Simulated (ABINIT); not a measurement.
The system is B5W2.

```xyz
7
Lattice="1.5055 0.8692 6.9767 -1.5055 0.8692 6.9767 0.0000 -1.7384 6.9767" Properties=species:S:1:pos:R:3 pbc="T T T"
W     0.0000    0.0000   19.3603
W     0.0000    0.0000    1.5698
B     0.0000    0.0000   10.4650
B     0.0000    0.0000   13.9603
B     0.0000    0.0000    6.9697
B     0.0000    0.0000   17.0370
B     0.0000    0.0000    3.8930
```

```yaml
Program: ABINIT 10.8.3 (patched build)
Task: single point
Functional: PBE
Potentials_or_basis: JTH PAW PBE v2.0
Cutoff: 435 eV
k_mesh: 10 × 10 × 10
Occupations: fermi-dirac, width 0.05 eV
Spin: no spin polarisation
```

On this cell: pressure 28.0 GPa; largest force 0.513 eV/Å; band gap on the k mesh none (metal or under the smearing width).

The same run follows on a disturbed copy (atoms moved at random, drawn with an rms of 0.05 Å):

```
CELL_PARAMETERS angstrom
1.50550 0.86920 6.97667
-1.50550 0.86920 6.97667
0.00000 -1.73840 6.97667
ATOMIC_POSITIONS crystal
W 0.91690 0.93140 0.92384
W 0.08175 0.08253 0.06010
B 0.48922 0.51077 0.50618
B 0.67424 0.65804 0.66746
B 0.34721 0.32919 0.32287
B 0.79671 0.83938 0.80094
B 0.21163 0.17204 0.17456
```

What does the disturbed cell give?

The energy (extrapolated to zero smearing) moves by +11.5 meV/atom; pressure 29.1 GPa; largest force 0.972 eV/Å; band gap on the k mesh none (metal or under the smearing width).

Forces in eV/Å, atoms in the order of the input:
```
W    0.668  0.131 -0.271
W   -0.281 -0.070  0.379
B    0.318  0.271 -0.054
B   -0.129  0.539  0.424
B   -0.320 -0.461 -0.519
B    0.374  0.048  0.620
B   -0.631 -0.459 -0.580
```

Stress tensor (GPa, compression positive):
```
30.55  0.06  3.68
 0.06 30.18 -0.56
 3.68 -0.56 26.54
```

Caveats: the atomic spheres overlap; so large a pressure means that the cell lies far from this level's equilibrium, or that cutoff or potentials fall short (some runs).

Time and hardware: of two timed runs behind this (PBE single point; inputs of 7 atoms), the shorter took 7.7 min of wall time and the longer 38 min, on one thread of Arm Neoverse V1. Launch command: `abinit run.abi > log 2>&1`. The hosts were shared with other jobs.
